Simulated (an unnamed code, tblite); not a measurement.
# BaP3 with GFN2-xTB from a Python script

These are simulated results from tblite 0.8.0, not measurements. The cell began as a database structure and was relaxed with r2SCAN in plane waves (unnamed code). All runs are without spin polarisation.

Space group C2/m (No. 12), monoclinic; conventional cell a = 11.756 Å, b = 7.705 Å, c = 4.785 Å, β = 112.4°, 25.03 Å³ an atom. Ba is surrounded by 10 P at 3.24–3.62 Å; P is surrounded by 3 P at 2.19–2.23 Å and 2 Ba at 3.46–3.54 Å; P is surrounded by 2 P at 2.19 Å and 4 Ba at 3.24–3.62 Å.

tblite solves periodic systems at the zone centre alone, so the script builds a cluster of 1×2×2 conventional cells (64 atoms), which folds in a coarse mesh of k points.

Input script:

```python
import json
from ase import Atoms
from ase.build import make_supercell
from ase.units import Bohr, GPa, Hartree
from tblite.interface import Calculator

atoms = Atoms(['Ba', 'Ba', 'P', 'P', 'P', 'P', 'P', 'P'],
              cell=[[5.87781197, -3.85228887, -0.00144022], [5.87781197, 3.85228887, -0.00144022], [-1.82527303, 0.0, 4.42283857]],
              scaled_positions=[[0.826467378, 0.826467378, 0.685894743], [0.173532622, 0.173532622, 0.314105257], [0.591097358, 0.591097358, 0.9775525], [0.408902642, 0.408902642, 0.0224475], [0.184618221, 0.649210529, 0.291706826], [0.350789471, 0.815381779, 0.708293174], [0.815381779, 0.350789471, 0.708293174], [0.649210529, 0.184618221, 0.291706826]],
              pbc=True)
cluster = make_supercell(atoms, [[1, 1, 0], [-2, 2, 0], [0, 0, 2]])
calc = Calculator('GFN2-xTB', cluster.numbers, cluster.positions / Bohr, lattice=cluster.cell[:] / Bohr, periodic=cluster.pbc)
calc.set('temperature', 0.02 / Hartree)
calc.set('max-iter', 150)
res = calc.singlepoint()
levels = res.get('orbital-energies') * Hartree
nv = round(res.get('orbital-occupations').sum() / 2)
cells = len(cluster) // len(atoms)
out = {'energy_per_cell': res.get('energy') * Hartree / cells, 'homo': levels[nv - 1], 'lumo': levels[nv],
       'stress': (-res.get('virial') * Hartree / cluster.get_volume() / GPa).tolist(), 'charges': res.get('charges')[:len(atoms)].tolist(), 'electrons': 2 * nv / cells}
json.dump(out, open('results.json', 'w'))
for key, value in out.items():
    print(key, value)
```

Command: `python run.py`.

What it printed:

```
------------------------------------------------------------
  cycle        total energy    energy error   density error
------------------------------------------------------------
      1     -122.4261384932  -1.2289070E+02   6.0511045E-01
      2     -128.2674220937  -5.8412836E+00   6.2675850E-01
      3     -130.0521753242  -1.7847532E+00   2.4030758E-01
      4     -130.3011298384  -2.4895451E-01   2.7986750E-01
      5     -130.3559268180  -5.4796980E-02   1.7190466E-01
      6     -130.4898226991  -1.3389588E-01   2.2712229E-01
      7     -130.3252435435   1.6457916E-01   1.0736557E-01
      8     -130.2162997974   1.0894375E-01   1.6623022E-01
      9     -130.2940069031  -7.7707106E-02   6.5437376E-02
     10     -130.3071115251  -1.3104622E-02   3.1637178E-02
     11     -130.3171704710  -1.0058946E-02   7.5942268E-03
     12     -130.3176569777  -4.8650665E-04   7.1400624E-03
     13     -130.3179699798  -3.1300215E-04   6.3422472E-03
     14     -130.3176765031   2.9347673E-04   8.9382057E-03
     15     -130.3176698044   6.6987186E-06   8.8583883E-03
     16     -130.3158235822   1.8462221E-03   1.5539287E-02
     17     -130.3154319978   3.9158441E-04   1.6389502E-02
     18     -130.3158611538  -4.2915600E-04   1.5308368E-02
     19     -130.3162431196  -3.8196581E-04   1.4279841E-02
     20     -130.3174064927  -1.1633731E-03   8.1260916E-03
     21     -130.3173030704   1.0342235E-04   4.4209821E-03
     22     -130.3176700874  -3.6701705E-04   2.3170817E-03
     23     -130.3176512379   1.8849578E-05   2.4218251E-03
     24     -130.3177097837  -5.8545860E-05   9.8388527E-04
     25     -130.3177124325  -2.6487755E-06   1.2126598E-03
     26     -130.3177117213   7.1114752E-07   1.0973991E-03
     27     -130.3176772037   3.4517663E-05   1.6455896E-03
     28     -130.3176876662  -1.0462497E-05   1.4748015E-03
     29     -130.3176856837   1.9824287E-06   1.5132025E-03
     30     -130.3176567341   2.8949639E-05   1.8459890E-03
     31     -130.3176851686  -2.8434503E-05   1.3103041E-03
     32     -130.3177135008  -2.8332219E-05   5.0812393E-04
     33     -130.3177196774  -6.1765544E-06   1.1968383E-04
     34     -130.3177198675  -1.9009659E-07   8.4199069E-05
     35     -130.3177198847  -1.7240865E-08   7.6483875E-05
     36     -130.3177198620   2.2760162E-08   8.1673517E-05
     37     -130.3177198809  -1.8953415E-08   3.4099042E-05
     38     -130.3177198936  -1.2714935E-08   3.3711569E-05
     39     -130.3177199120  -1.8379154E-08   2.1297861E-05
     40     -130.3177199085   3.4839616E-09   2.2335779E-05
     41     -130.3177199129  -4.3980037E-09   1.9007262E-05
------------------------------------------------------------

energy_per_cell -443.26572279573844
homo -9.992255396875647
lumo -9.468210289338268
stress [[-3.721872452753919, 2.4426428797769057e-12, -1.2142898999787992], [2.4427105293071077e-12, -4.102142087419451, 3.27183471919815e-12], [-1.214289899978799, 3.2716749261931902e-12, -3.0813107954580725]]
charges [0.8047903811510475, 0.8047694805485724, -0.15018086977200718, -0.15018184407651336, -0.327297576659456, -0.32729786953734846, -0.32729973270564544, -0.3272993584351373]
electrons 34.0
```

The cycle table is in hartree for the whole cluster, and the lines after it are in eV (the energy for one cell). The printed stress is in GPa and positive in compression, and the pressure is its mean diagonal.

GFN2-xTB gives a gap of 0.52 eV. On the same cell, plane-wave PBE (unnamed code, 4×4×6 k points and the special points) gives a gap of 0.58 eV and r2SCAN a gap of 0.82 eV; on shared hosts these took about 14 and 33 core-seconds on the 8-atom cell. Spin-orbit coupling, left out in all these runs, can cut or reorder the gap by tenths of an eV, up to about 1 eV with Pb or Bi. xTB was fitted to molecules, so gaps, charges and pressures of solids can be far off, and the gap also depends on the size of the cluster.

The same script was run on cells scaled at fixed shape and fractional coordinates:

```csv
volume (Å³/atom),energy (meV/atom),"pressure (GPa, positive in compression)",gap (eV)
22.03,-24.8,1.53,0.75
23.53,-24.4,-1.53,0.66
25.03,0.0,-3.64,0.52
26.54,41.8,-5.23,0.36
28.04,94.3,-6.35,0.19
```

A Birch-Murnaghan fit puts the minimum at 22.74 Å³/atom, 9.2 % below the given cell, with a bulk modulus of 47.7 GPa at fixed shape.

xTB was fitted mostly to molecules, and a small cluster samples few k points, so gaps, pressures and kinks along a curve can be far from a solid's.

The runs are scalar-relativistic, without spin-orbit coupling.
